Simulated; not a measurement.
# TiAl3: the effect of target pressure

Crystal: TiAl3.

```xyz
4
Lattice="-1.9111 1.9111 4.2807 1.9111 -1.9111 4.2807 1.9111 1.9111 -4.2807" Properties=species:S:1:pos:R:3 pbc="T T T"
Ti    0.0000    0.0000    0.0000
Al    1.9111    0.0000    2.1403
Al    0.0000    1.9111    2.1403
Al    0.0000    0.0000    4.2807
```

The cell comes from a database or a generator and needn't be the stable form of this composition.

Alike in all runs:

* Program: an electronic-structure code
* Task: relaxation of cell and atoms
* Functional: PBEsol
* Potentials or basis: built-in PAW
* Cutoff: 420 eV (not typed: the program's choice for these potentials)
* k mesh: 10 × 10 × 10
* Occupations: fermi-dirac, width 0.05 eV
* Spin: no spin polarisation

Each run relaxes the cell or the atoms first.

```csv
target pressure,relaxed volume (Å³/atom)
0 GPa,15.57
2 GPa,15.30
5 GPa,14.94
10 GPa,14.42
20 GPa,?
30 GPa,12.93
```

Problem. What does the run with target pressure 20 GPa give?

Solution. Relaxed volume 13.58 Å³/atom.

Worked out: In Murnaghan's law V^(-B') rises as a straight line in P. The other rows fit best with B' = 3.7, V0 = 15.57 Å³/atom and B0 = 112 GPa, which gives 13.58 Å³/atom at 20 GPa, against the run's 13.58.

Caveats: the plane-wave basis is chosen anew once the cell has moved, so the energies of steps on either side of that aren't comparable; the PAW data sets come from PBE, with cores solved anew for the run's functional, which leaves a small shift of forces and pressure; the volume moved by over 15 % (some runs).

Runs at the PBE level aren't shown here.

Timing: 6 timed runs behind this (PBEsol cell relaxation; inputs of 4 atoms) needed 9.9 to 20 s of wall time each (median 14 s), on 2 threads of Arm Neoverse V2. Launch command: `dft run input.yaml --threads 2 --pin off --max-ram 5632MiB --backend cpu --events-out ev --progress --plain --runs-dir out`. The hosts were shared, and the program was a development build.
